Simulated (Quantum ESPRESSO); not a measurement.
# HfS2 (P-3m1) in Quantum ESPRESSO: further runs, part 4 of 4

Quantum ESPRESSO 7.5.

## (5) Hubbard U by linear response, LDA+U

The input, pw.in:

```
&CONTROL
  calculation = 'scf'
  prefix = 'pwscf'
  outdir = './tmp'
  pseudo_dir = './pseudo'
  tprnfor = .true.
  tstress = .true.
  disk_io = 'low'
/
&SYSTEM
  ibrav = 0
  nat = 3
  ntyp = 2
  ecutwfc = 58
  nbnd = 22
  occupations = 'smearing'
  smearing = 'fd'
  degauss = 0.00367493
/
&ELECTRONS
  conv_thr = 6d-10
  electron_maxstep = 120
  mixing_beta = 0.3
/
ATOMIC_SPECIES
Hf   178.4900 Hf.upf
S     32.0600 S.upf
CELL_PARAMETERS angstrom
   3.6396641800    0.0000000000    0.0000000000
  -1.8198320900    3.1520416411    0.0000000000
   0.0000000000    0.0000000000    6.0555624700
ATOMIC_POSITIONS crystal
Hf     0.0000000000    0.0000000000    0.0000000000
S      0.3333333333    0.6666666667    0.2360479500
S      0.6666666667    0.3333333333    0.7639520500
K_POINTS automatic
6 6 4 0 0 0
HUBBARD {atomic}
U Hf-5d 0.0001
```

The input, scf2.in:

```
&CONTROL
  calculation = 'scf'
  prefix = 'pwscf'
  outdir = './tmp'
  pseudo_dir = './pseudo'
  tprnfor = .true.
  tstress = .true.
  disk_io = 'low'
/
&SYSTEM
  ibrav = 0
  nat = 3
  ntyp = 2
  ecutwfc = 58
  nbnd = 22
  occupations = 'fixed'
/
&ELECTRONS
  conv_thr = 1d-13
  electron_maxstep = 120
  mixing_beta = 0.3
  startingpot = 'file'
  startingwfc = 'file'
/
ATOMIC_SPECIES
Hf   178.4900 Hf.upf
S     32.0600 S.upf
CELL_PARAMETERS angstrom
   3.6396641800    0.0000000000    0.0000000000
  -1.8198320900    3.1520416411    0.0000000000
   0.0000000000    0.0000000000    6.0555624700
ATOMIC_POSITIONS crystal
Hf     0.0000000000    0.0000000000    0.0000000000
S      0.3333333333    0.6666666667    0.2360479500
S      0.6666666667    0.3333333333    0.7639520500
K_POINTS automatic
6 6 4 0 0 0
HUBBARD {atomic}
U Hf-5d 0.0001
```

The input, hp.in:

```
&INPUTHP
  prefix = 'pwscf'
  outdir = './tmp'
  nq1 = 2
  nq2 = 2
  nq3 = 2
  conv_thr_chi = 1d-06
  niter_max = 80
  iverbosity = 1
  alpha_mix(1) = 0.3
/
```

Potentials or basis: PseudoDojo 0.4.1 SR LDA standard.

Command:

```bash
> OMP_NUM_THREADS=1 pw.x -in pw.in > pw.out
> OMP_NUM_THREADS=1 pw.x -in scf2.in > scf2.out
> OMP_NUM_THREADS=1 hp.x -in hp.in > hp.out
```

pw.out:

```text
This program is part of the open-source Quantum ESPRESSO suite
     for quantum simulation of materials; please cite
[... 9 lines left out ...]
     --------------------
     sticks:   dense  smooth     PW     G-vecs:    dense   smooth      PW
     Sum         757     757    223                27991    27991    4477

     Using Slab Decomposition

     bravais-lattice index     =            0
     lattice parameter (alat)  =       6.8780  a.u.
     unit-cell volume          =     468.8181 (a.u.)^3
     number of atoms/cell      =            3
     number of atomic types    =            2
     number of electrons       =        24.00
     number of Kohn-Sham states=           22
     kinetic-energy cutoff     =      58.0000  Ry
     charge density cutoff     =     232.0000  Ry
     scf convergence threshold =      6.0E-10
[... 375 lines left out ...]
     4.0157   4.0493   5.2635   5.2802   7.8226  10.0315  10.1608  12.4814
    12.6642  12.9899  14.4100  15.7114  16.9677  17.1857

          k =-0.1667 0.4811-0.1503 (  3492 PWs)   bands (ev):

   -55.5004 -24.2250 -24.1284 -24.1242  -5.1110  -4.9285   2.1085   3.0830
     3.8946   4.2358   4.4949   5.0816   8.5708   9.7500  10.3647  11.8880
    13.3068  13.4693  14.4347  15.8030  16.1647  16.6157

     the Fermi energy is     7.0081 ev

!    total energy              =    -157.47631014 Ry
     estimated scf accuracy    <          2.1E-10 Ry
     smearing contrib. (-TS)   =      -0.00000017 Ry
     internal energy E=F+TS    =    -157.47630997 Ry

     The total energy is F=E-TS. E is the sum of the following terms:
     one-electron contribution =     -60.51665209 Ry
     hartree contribution      =      37.07711060 Ry
     xc contribution           =     -40.92003665 Ry
     ewald contribution        =     -93.11674049 Ry
     Hubbard energy            =       0.00000866 Ry

     convergence has been achieved in  10 iterations

     Forces acting on atoms (cartesian axes, Ry/au):

     atom    1 type  1   force =    -0.00000000    0.00000000    0.00000000
     atom    2 type  2   force =    -0.00000000   -0.00000000   -0.01209232
     atom    3 type  2   force =     0.00000000    0.00000000    0.01209232

     Total force =     0.017101     Total SCF correction =     0.000028

     Computing stress (Cartesian axis) and pressure

          total   stress  (Ry/bohr**3)                   (kbar)     P=      -45.37
  -0.00034587   0.00000000   0.00000000          -50.88        0.00        0.00
   0.00000000  -0.00034587   0.00000000            0.00      -50.88        0.00
   0.00000000   0.00000000  -0.00023344            0.00        0.00      -34.34

=------------------------------------------------------------------------------=
   JOB DONE.
=------------------------------------------------------------------------------=
```

scf2.out:

```text
This program is part of the open-source Quantum ESPRESSO suite
     for quantum simulation of materials; please cite
[... 9 lines left out ...]
     --------------------
     sticks:   dense  smooth     PW     G-vecs:    dense   smooth      PW
     Sum         757     757    223                27991    27991    4477
[... 385 lines left out ...]
  -0.00034588   0.00000000   0.00000000          -50.88        0.00        0.00
   0.00000000  -0.00034588   0.00000000            0.00      -50.88        0.00
   0.00000000   0.00000000  -0.00023339            0.00        0.00      -34.33

=------------------------------------------------------------------------------=
   JOB DONE.
=------------------------------------------------------------------------------=
```

hp.out:

```text
This program is part of the open-source Quantum ESPRESSO suite
     for quantum simulation of materials; please cite
         "P. Giannozzi et al., J. Phys.:Condens. Matter 21 395502 (2009);
         "P. Giannozzi et al., J. Phys.:Condens. Matter 29 465901 (2017);
         "P. Giannozzi et al., J. Chem. Phys. 152 154105 (2020);
     in publications or presentations arising from this work. More details at

[... 2398 lines left out ...]

     PRINTING TIMING FROM HP ROUTINES:

     PRINTING TIMING FROM LR MODULE:

=------------------------------------------------------------------------------=
   JOB DONE.
=------------------------------------------------------------------------------=
```

Run time: 11 min. Hardware: 1 thread of Arm Neoverse V2, shared host; peak memory 0.11 GiB.

What came out:

| Item | Value |
| --- | --- |
| Free energy | -2142.5743 eV |
| Pressure | -4.5 GPa |
| Largest force | 0.311 eV/Å |
| Band gap on the k mesh | 1.07 eV, indirect (least direct gap 1.84 eV) |
| Hubbard U from linear response | 1.54 eV |

Forces in eV/Å, atoms in the order of the input:
```
Hf   0.000  0.000  0.000
S    0.000  0.000 -0.311
S    0.000  0.000  0.311
```

Stress tensor (GPa, compression positive):
```
-5.09  0.00  0.00
 0.00 -5.09  0.00
 0.00  0.00 -3.43
```

Eigenvalues of the final occupation matrices:
| site | spin | trace | eigenvalues |
| --- | --- | --- | --- |
| Hf 1 5d | each | 2.48 | 0.38 0.41 0.41 0.64 0.64 |

Hubbard U from linear response:
| site | manifold | U (eV) |
| --- | --- | --- |
| 1 | Hf-5d | 1.54 |
On the first site the bare response is -0.619 and the screened one -0.316 eV⁻¹.

Caveat: spin-orbit coupling is left out, which moves the levels of the heavy elements.

## (6) Summary

| task | level | U | cell | k mesh | mixing beta | iterations | k mesh for the Wannier functions | start of the occupations | hubbard projectors | gap on the mesh (eV) | pressure (GPa) | largest force (eV/Å) |
| --- | --- | --- | --- | --- | --- | --- | --- | --- | --- | --- | --- | --- |
| phonons | LDA | - | relaxed | 6 × 6 × 4, shifted | 0.5 | - | - | - | - | - | -3.0 | - |
| Wannier functions | LDA | - | as given | 6 × 6 × 4 | 0.5 | 0 | 5 × 5 × 3 | - | - | 1.07 | -4.5 | 0.31 |
| Hubbard U by linear response | LDA+U | Hf d U = 0.0001 eV | as given | 6 × 6 × 4 | 0.3 | - | - | default | atomic | 1.07 | -4.5 | 0.31 |

Alike in all rows: potentials or basis PseudoDojo 0.4.1 SR LDA standard; no spin polarisation; cutoff (eV) 789; smearing fermi-dirac 0.05 eV.

Caveats: spin-orbit coupling is left out, which moves the levels of the heavy elements (some runs); the cell is more than 3 GPa from zero pressure, which shifts response properties (some runs).

Total energies depend on the potentials used, so only differences within one code and one set of settings carry meaning.

## (7) How close it comes

Step 4. A measured gap of HfS2 is 1.96 eV (indirect; quoted in “Stress-Tuned Optical Transitions in Layered 1T-MX2 (M= Hf, Zr, Sn; X= S, Se) Crystals”, 2022, arxiv:2210.12074); the calculated 1.04 eV misses it by -0.92 eV. Spin-orbit coupling on Hf is left out. The value is that of LDA, without temperature or zero-point motion. Semilocal functionals fall short of measured gaps as a rule. The cell is a database's relaxed one, not the measured one, which moves gaps too.

Step 5. Against the measured gap of HfS2, 1.96 eV (indirect; quoted in “Stress-Tuned Optical Transitions in Layered 1T-MX2 (M= Hf, Zr, Sn; X= S, Se) Crystals”, 2022, arxiv:2210.12074), the calculated 1.07 eV is off by -0.89 eV. Spin-orbit coupling on Hf is left out. The value is that of LDA+U on a finite k mesh, which can miss the band edges, without temperature or zero-point motion. The cell is a database's relaxed one, not the measured one, which moves gaps too.
